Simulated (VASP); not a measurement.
# GaS in VASP: further runs, part 4 of 4

VASP 6.6.1. The steps go on from the part before.

## (6) Band structure, PBE+D3(BJ)

INCAR

```
ALGO     = Normal         # electronic algorithm
DIPOL    = 0.5 0.5 0.500
EDIFF    = 1E-6           # SCF threshold, eV
ENCUT    = 520            # plane-wave cutoff, eV
GGA      = PE             # functional
IDIPOL   = 3            
ISIF     = 2              # what is computed and relaxed
ISMEAR   = 0              # smearing method
IVDW     = 12             # dispersion correction
KPAR     = 4            
LASPH    = True           # aspherical terms in the spheres
LCHARG   = False          # write CHGCAR
LDIPOL   = True         
LREAL    = False          # projectors in reciprocal space
LVACPOTAV= True         
LVHAR    = True         
LWAVE    = False          # write WAVECAR
NBANDS   = 48             # bands
NELM     = 80             # most SCF steps
PREC     = Accurate       # precision mode
SIGMA    = 0.03           # smearing width, eV
```

KPOINTS

```
k-points
0
Gamma
  12 12 1
```

POSCAR

```
GaS                                     
1.0
    3.5877716479     -0.0000000000      0.0000000000
   -1.7938858239      3.1071013875      0.0000000000
    0.0000000000      0.0000000000     30.4000000000
  S               Ga            
     4     4
Direct
     0.3333333300000021    0.6666666699999979    0.2962212404455522
     0.3333333300000021    0.6666666699999979    0.4487662662083994
     0.6666666699999979    0.3333333300000021    0.5512337337916006
     0.6666666699999979    0.3333333300000021    0.7037787595544407
     0.6666666699999979    0.3333333300000021    0.3322481120036022
     0.6666666699999979    0.3333333300000021    0.4128696539029565
     0.3333333300000021    0.6666666699999979    0.5871303460970435
     0.3333333300000021    0.6666666699999979    0.6677518879963978
```

KPOINTS_OPT

```
explicit points
67
Reciprocal
 0.0000000000  0.0000000000  0.0000000000 1
 0.0357142900  0.0000000000  0.0000000000 1
 0.0714285700  0.0000000000  0.0000000000 1
 0.1071428600  0.0000000000  0.0000000000 1
 0.1428571400  0.0000000000  0.0000000000 1
 0.1785714300  0.0000000000  0.0000000000 1
 0.2142857100  0.0000000000  0.0000000000 1
 0.2500000000  0.0000000000  0.0000000000 1
 0.2857142900  0.0000000000  0.0000000000 1
 0.3214285700  0.0000000000  0.0000000000 1
 0.3571428600  0.0000000000  0.0000000000 1
 0.3928571400  0.0000000000  0.0000000000 1
 0.4285714300  0.0000000000  0.0000000000 1
 0.4642857100  0.0000000000  0.0000000000 1
 0.5000000000  0.0000000000  0.0000000000 1
 0.4791666700  0.0416666700  0.0000000000 1
 0.4583333300  0.0833333300  0.0000000000 1
 0.4375000000  0.1250000000  0.0000000000 1
 0.4166666700  0.1666666700  0.0000000000 1
 0.3958333300  0.2083333300  0.0000000000 1
 0.3750000000  0.2500000000  0.0000000000 1
 0.3541666700  0.2916666700  0.0000000000 1
 0.3333333300  0.3333333300  0.0000000000 1
 0.3137254900  0.3137254900  0.0000000000 1
 0.2941176500  0.2941176500  0.0000000000 1
 0.2745098000  0.2745098000  0.0000000000 1
 0.2549019600  0.2549019600  0.0000000000 1
 0.2352941200  0.2352941200  0.0000000000 1
 0.2156862700  0.2156862700  0.0000000000 1
 0.1960784300  0.1960784300  0.0000000000 1
 0.1764705900  0.1764705900  0.0000000000 1
 0.1568627500  0.1568627500  0.0000000000 1
 0.1372549000  0.1372549000  0.0000000000 1
 0.1176470600  0.1176470600  0.0000000000 1
 0.0980392200  0.0980392200  0.0000000000 1
 0.0784313700  0.0784313700  0.0000000000 1
 0.0588235300  0.0588235300  0.0000000000 1
 0.0392156900  0.0392156900  0.0000000000 1
 0.0196078400  0.0196078400  0.0000000000 1
 0.0000000000  0.0000000000  0.0000000000 1
 0.0000000000  0.0000000000  0.0000000000 1
 0.0068468500 -0.0034234200  0.0000000000 1
-0.0068468500  0.0034234200  0.0000000000 1
 0.0199699700 -0.0099849800  0.0000000000 1
-0.0199699700  0.0099849800  0.0000000000 1
-0.0000000000  0.0059295400  0.0000000000 1
 0.0000000000 -0.0059295400  0.0000000000 1
-0.0000000000  0.0172945000  0.0000000000 1
 0.0000000000 -0.0172945000  0.0000000000 1
 0.5000000000  0.0000000000  0.0000000000 1
 0.5068468500 -0.0034234200  0.0000000000 1
 0.4931531500  0.0034234200  0.0000000000 1
 0.5199699700 -0.0099849800  0.0000000000 1
 0.4800300300  0.0099849800  0.0000000000 1
 0.5000000000  0.0059295400  0.0000000000 1
 0.5000000000 -0.0059295400  0.0000000000 1
 0.5000000000  0.0172945000  0.0000000000 1
 0.5000000000 -0.0172945000  0.0000000000 1
 0.3333333300  0.3333333300  0.0000000000 1
 0.3401801800  0.3299099100  0.0000000000 1
 0.3264864800  0.3367567500  0.0000000000 1
 0.3533033000  0.3233483500  0.0000000000 1
 0.3133633600  0.3433183100  0.0000000000 1
 0.3333333300  0.3392628700  0.0000000000 1
 0.3333333300  0.3274037900  0.0000000000 1
 0.3333333300  0.3506278300  0.0000000000 1
 0.3333333300  0.3160388300  0.0000000000 1
```

Potentials or basis: VASP PAW PBE potentials, release 64 (S, Ga_d).

Launch:

```bash
$ cat potpaw_PBE.64/S/POTCAR potpaw_PBE.64/Ga_d/POTCAR > POTCAR
$ mpirun -np 4 vasp_std > vasp.out
```

OUTCAR:

```text
EDIFF = 1E-6
   ENCUT = 520
   GGA = PE
   ISIF = 2
   ISMEAR = 0
   IVDW = 12
   LASPH = True
   LREAL = False
   NELM = 80
   PREC = Accurate
 IVDW          = 12

 ion  position               nearest neighbor table
   1  0.333  0.667  0.296-   5 2.34   5 2.34   5 2.34
   2  0.333  0.667  0.449-   6 2.34   6 2.34   6 2.34
   3  0.667  0.333  0.551-   7 2.34   7 2.34   7 2.34
   4  0.667  0.333  0.704-   8 2.34   8 2.34   8 2.34
   5  0.667  0.333  0.332-   1 2.34   1 2.34   1 2.34   6 2.45
   6  0.667  0.333  0.413-   2 2.34   2 2.34   2 2.34   5 2.45
   7  0.333  0.667  0.587-   3 2.34   3 2.34   3 2.34   8 2.45
   8  0.333  0.667  0.668-   4 2.34   4 2.34   4 2.34   7 2.45

  LATTYP: Found a hexagonal cell.
 ALAT       =     3.5877716479
 C/A-ratio  =     8.4732259975

  Lattice vectors:

 A1 = (   3.5877716479,   0.0000000000,   0.0000000000)
 A2 = (  -1.7938858239,   3.1071013875,   0.0000000000)
 A3 = (   0.0000000000,   0.0000000000,  30.4000000000)

Analysis of symmetry for initial positions (statically):
=====================================================================
[... 193 lines left out ...]
      1     -15.6729      2.00000
      2     -15.6712      2.00000
      3     -15.5464      2.00000
      4     -15.5464      2.00000
      5     -15.5463      2.00000
      6     -15.5463      2.00000
[... 958 lines left out ...]
     47       5.9093      0.00000
     48       5.9093      0.00000

------------------------ aborting loop because EDIFF is reached ----------------------------------------

 Edisp (eV)   -1.92566

 E8    (eV) :    -0.8234

  FORCE on cell =-STRESS in cart. coord.  units (eV):
  Direction    XX          YY          ZZ          XY          YZ          ZX
  --------------------------------------------------------------------------------------
  -------------------------------------------------------------------------------------
  Total       0.02670     0.02670    -0.10747     0.00000     0.00000    -0.00000
  in kB       0.12622     0.12622    -0.50810     0.00000     0.00000    -0.00000
  external pressure =       -0.09 kB  Pullay stress =        0.00 kB

 VOLUME and BASIS-vectors are now :
 -----------------------------------------------------------------------------
  energy-cutoff  :      520.00
  volume of cell :      338.89
      direct lattice vectors                 reciprocal lattice vectors
     3.587771648  0.000000000  0.000000000     0.278724539  0.160921688  0.000000000
    -1.793885824  3.107101388  0.000000000     0.000000000  0.321843376  0.000000000
     0.000000000  0.000000000 30.400000000     0.000000000  0.000000000  0.032894737

 POSITION                                       TOTAL-FORCE (eV/Angst)
 -----------------------------------------------------------------------------------
     -0.00000      2.07140      9.00513        -0.000000      0.000000      0.003208
     -0.00000      2.07140     13.64249         0.000000     -0.000000     -0.001764
      1.79389      1.03570     16.75751         0.000000      0.000000      0.001764
      1.79389      1.03570     21.39487        -0.000000      0.000000     -0.003208
      1.79389      1.03570     10.10034         0.000000     -0.000000      0.005148
      1.79389      1.03570     12.55124        -0.000000      0.000000     -0.006274
     -0.00000      2.07140     17.84876        -0.000000     -0.000000      0.006274
     -0.00000      2.07140     20.29966        -0.000000      0.000000     -0.005148
 -----------------------------------------------------------------------------------
    total drift:                                0.000000      0.000000      0.000000

  FREE ENERGIE OF THE ION-ELECTRON SYSTEM (eV)
  ---------------------------------------------------
  free  energy   TOTEN  =       -35.1865315885 eV

  energy  without entropy=      -35.1865315885  energy(sigma->0) =      -35.18653159

 vacuum level on the upper side and lower side of the slab         4.827         4.827
```

OSZICAR:

```text
N       E                     dE             d eps       ncg     rms          rms(c)
DAV:   1     0.710486053325E+03    0.71049E+03   -0.34369E+04  1992   0.180E+03
DAV:   2     0.818984370373E+02   -0.62859E+03   -0.60304E+03  2136   0.490E+02
DAV:   3    -0.248013205842E+02   -0.10670E+03   -0.10438E+03  2192   0.162E+02
DAV:   4    -0.339849456735E+02   -0.91836E+01   -0.91182E+01  2520   0.479E+01
DAV:   5    -0.342398083556E+02   -0.25486E+00   -0.25452E+00  2488   0.791E+00    0.131E+01
DAV:   6    -0.333148130781E+02    0.92500E+00   -0.16207E+00  2704   0.186E+01    0.875E+00
DAV:   7    -0.332820567145E+02    0.32756E-01   -0.14533E+00  2120   0.628E+00    0.132E+00
DAV:   8    -0.332583658605E+02    0.23691E-01   -0.29420E-01  2368   0.686E+00    0.135E+00
DAV:   9    -0.332611121027E+02   -0.27462E-02   -0.39690E-02  2136   0.244E+00    0.280E-01
DAV:  10    -0.332603132179E+02    0.79888E-03   -0.78790E-03  2608   0.180E+00    0.279E-01
[... 43 further cycles ...]
DAV:  10    -0.159287508481E+05   -0.27806E-06     1360
       N       E                     dE             ncg
DAV:   1     0.186420316864E+05   -0.28935E+05     1072
DAV:   2     0.124500516963E+05   -0.61920E+04     1152
DAV:   3     0.115035317375E+05   -0.94652E+03     1128
DAV:   4     0.114247605935E+05   -0.78771E+02     1352
DAV:   5     0.114232762718E+05   -0.14843E+01     1264
DAV:   6     0.114232209252E+05   -0.55347E-01     1504
DAV:   7     0.114232200547E+05   -0.87047E-03     1304
DAV:   8     0.114232200213E+05   -0.33431E-04     1512
DAV:   9     0.114232200207E+05   -0.57613E-06      760
```

It took 3.7 min on 4 MPI ranks of Intel Xeon 6975P-C (Granite Rapids), shared host; peak memory 0.61 GiB.

Results:

| Property | Result |
| --- | --- |
| Free energy | -35.1865 eV |
| Largest force | 0.006 eV/Å |
| Band gap on the k mesh | 2.11 eV, indirect (least direct gap 2.24 eV) |
| Band gap along the path | 2.11 eV, indirect (least direct gap 2.24 eV) |
| Dispersion energy per atom | -0.241 eV |
| Ionisation potential of the upper face | 5.95 eV |

Forces on the atoms (eV/Å):
```
S    0.000  0.000  0.003
S    0.000  0.000 -0.002
S    0.000  0.000  0.002
S    0.000  0.000 -0.003
Ga   0.000  0.000  0.005
Ga   0.000  0.000 -0.006
Ga   0.000  0.000  0.006
Ga   0.000  0.000 -0.005
```

Levels at points of the mesh, in eV from the valence-band top:
```
           k point  band 34  band 35  band 36  band 37  band 38  band 39  band 40  band 41  band 42  band 43
(0.00, 0.00, 0.00)    -1.04    -1.00    -1.00    -0.72    -0.03     2.22     2.59     3.32     3.43     5.08
(0.50, 0.00, 0.00)    -2.24    -2.17    -2.05    -1.65    -1.39     2.11     2.26     2.40     2.65     4.31
```

## (7) Summary

```tsv
task	level	potentials or basis	cell	k mesh	cutoff (eV)	dipole correction	grid for exact exchange (PRECFOCK)	screening parameter	by perturbation theory	gap on the mesh (eV)	largest force (eV/Å)
band structure	PBE+D3(BJ)	VASP PAW PBE potentials, release 64 (S, Ga_d)	P-3m1, 42.36 Å³/atom	6 × 6 × 1	520	yes	-	-	-	2.14	0.01
band structure	HSE06	VASP PAW PBE potentials, release 64 (S, Ga_d)	P-3m1, 42.36 Å³/atom	6 × 6 × 1	520	yes	Fast	0.2 1/A	-	2.87	0.32
phonons	LDA	VASP PAW LDA potentials, release 64 (S, Ga_d)	P-3m1, 41.1 Å³/atom	12 × 12 × 1	600	-	-	-	no	-	-
phonons	PBE+D3(BJ)	VASP PAW PBE potentials, release 64 (S, Ga_d)	P-3m1, 42.36 Å³/atom	12 × 12 × 1	600	-	-	-	no	-	-
band structure	PBE+D3(BJ)	VASP PAW PBE potentials, release 64 (S, Ga_d)	P-3m1, 42.36 Å³/atom	12 × 12 × 1	520	yes	-	-	-	2.11	0.01
```

Alike in all rows: no spin polarisation; smearing gaussian 0.03 eV.

Caveats: the PAW data sets were made with another functional, which shifts forces and pressure a little (some runs).

Total energies depend on the potentials used, so only differences within one code and one set of settings carry meaning.
